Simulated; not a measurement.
The system is Al.

```
CELL_PARAMETERS angstrom
0.00000 2.02481 2.02481
2.02481 0.00000 2.02481
2.02481 2.02481 0.00000
ATOMIC_POSITIONS crystal
Al 0.00000 0.00000 0.00000
```

Base run:

| Quantity | Value |
| --- | --- |
| Program | unnamed code |
| Functional | LDA |
| Potentials or basis | all-electron LAPW, scalar-relativistic |
| Cutoff | 131 eV (chosen from the basis error) |
| Basis error allowed | 0.001 eV/atom |
| k mesh | 11 × 11 × 11 |
| Occupations | fermi-dirac, width 0.05 eV |
| Spin | no spin polarisation |

Its results: pressure -3.6 GPa.

Question: After a change of settings the same cell gave: pressure -3.2 GPa. Which change was it?
A. functional from LDA to PBEsol
B. functional from LDA to PBEsol; potentials or basis from all-electron LAPW, scalar-relativistic to all-electron PAW datasets made for the crystal
C. functional from LDA to r2SCAN
D. functional from LDA to PBEsol; potentials or basis from all-electron LAPW, scalar-relativistic to all-electron LAPW, non-relativistic

Answer: C.

The runs don't all hold the same shells in valence.

Runs at the PBE level aren't shown here.

Wall-clock times: PBEsol single point, 1.5 s; PBEsol band structure (2 runs), 2 to 2.4 s each; LDA band structure, 2.6 s; r2SCAN band structure, 3.6 s. They ran on one thread of AMD EPYC 7R43 (Zen 3) or Intel Xeon Platinum 8488C (Sapphire Rapids). This isn't a like-for-like benchmark. The hosts were shared, and the program was a development build.
